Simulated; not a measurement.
# Response of Si to small distortions

```xyz
2
Lattice="-2.3714 2.3714 1.3293 2.3714 -2.3714 1.3293 2.3714 2.3714 -1.3293" Properties=species:S:1:pos:R:3 pbc="T T T"
Si    2.3714    0.0000    0.6646
Si    0.0000    0.0000    1.3293
```

Atoms are numbered in the order listed.

The conventional cell has a = 4.743 Å, b = 4.743 Å, c = 2.659 Å, α = 90.00°, β = 90.00°, γ = 90.00°. Around Si (atom 1) lie 6 Si at 2.46 to 2.66 Å.

Structure from Materials Project entry mp-92 (possibly hypothetical), not relaxed further.

These are results of DFT, r2SCAN, all-electron LAPW, scalar-relativistic, not measurements.

Numerical set-up: a Γ-centred 16×16×16 k mesh, Fermi–Dirac smearing of 0.08 eV, basis error target 0.25 meV/atom, no spin polarisation.

The unchanged cell is at 2.55 GPa, so energy changes include a term −P ΔV where the volume moves.

In a metal, stresses and small energies carry noise from the k mesh.

x, y and z are the Cartesian axes of the cell as listed; fractional coordinates follow a strain, and an engineering shear is twice the off-diagonal strain component.

With equal xy, yz and zx engineering shear strains of -1.5 %: energy change +3 meV/atom; stress change (xx, yy, zz, yz, xz, xy) 0.08, 0.08, -0.12, 1.09, 1.09, 1.65 GPa, compression positive; change of the force on Si1 (-0.031, 0.031, 0.000) eV/Å.

Question: With this change (x and y strained by +1.5 %, z held), what becomes of the energy and stress?

Answer: Energy change -2 meV/atom; stress change (xx, yy, zz, yz, xz, xy) -3.97, -3.97, -2.79, 0.00, 0.00, 0.00 GPa, compression positive.

Cost: 3 timed runs behind this (inputs of 2 atoms) took 53 s to 3 min of wall time each, on one thread of AMD EPYC 7R43 (Zen 3) or Intel Xeon Platinum 8259CL (Skylake/Cascade Lake). Launch command: `dft run input.yaml --threads 1 --pin off --max-ram 2048MiB --backend cpu --events-out ev --progress --plain --runs-dir out`. The hosts were shared, and the program was a development build.
